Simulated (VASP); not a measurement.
Runs of VASP 6.6.1 on Ti3AlC. The structure is cubic, space group Pm-3m (No. 221). The conventional cell has a = 4.170 Å, b = 4.170 Å, c = 4.170 Å, α = 90.00°, β = 90.00°, γ = 90.00°. Around Ti (site symmetry 4/mmm) lie 2 C at 2.08 Å. Al (site symmetry m-3m) is surrounded by 12 Ti at 2.95 Å. Around C (site symmetry m-3m) lie 6 Ti at 2.08 Å. The cell comes from a database or a generator and needn't be the stable form of this composition.

```tsv
potentials or basis	pressure (GPa)
VASP PAW PBE potentials, release 64 (Ti_sv, Al, C)	1.1
VASP PAW PBE potentials, release 64 (Ti_pv, Al, C)	(a)
VASP PAW PBE potentials, release 64 (Ti_sv, Al, C_h)	1.1
VASP PAW PBE potentials, release 64 (Ti_sv, Al, C_s)	1.0
VASP PAW PBE potentials, release 54 (Ti_sv, Al, C)	1.1
```

Alike in all rows: task band structure; level PBE; no spin polarisation; cell as given; k mesh 5 × 5 × 5; cutoff (eV) 900; smearing fermi-dirac 0.05 eV.

Fill in the values left out.

(a) 1.2.

Caveats: the cutoff is under 1.25 times the usual one of these potentials, so pressure, stress and relaxed cells hold a basis-set (Pulay) error (some runs).

The runs don't all hold the same shells in valence.

Time and hardware: 5 timed runs behind this (PBE band structure; inputs of 5 atoms) needed 2.2 to 4.3 min of wall time each (median 3.2 min), on one MPI rank of AMD EPYC 9R45 (Zen 5). Launch command: `mpirun -np 1 vasp_std > vasp.out`. The hosts were shared with other jobs.
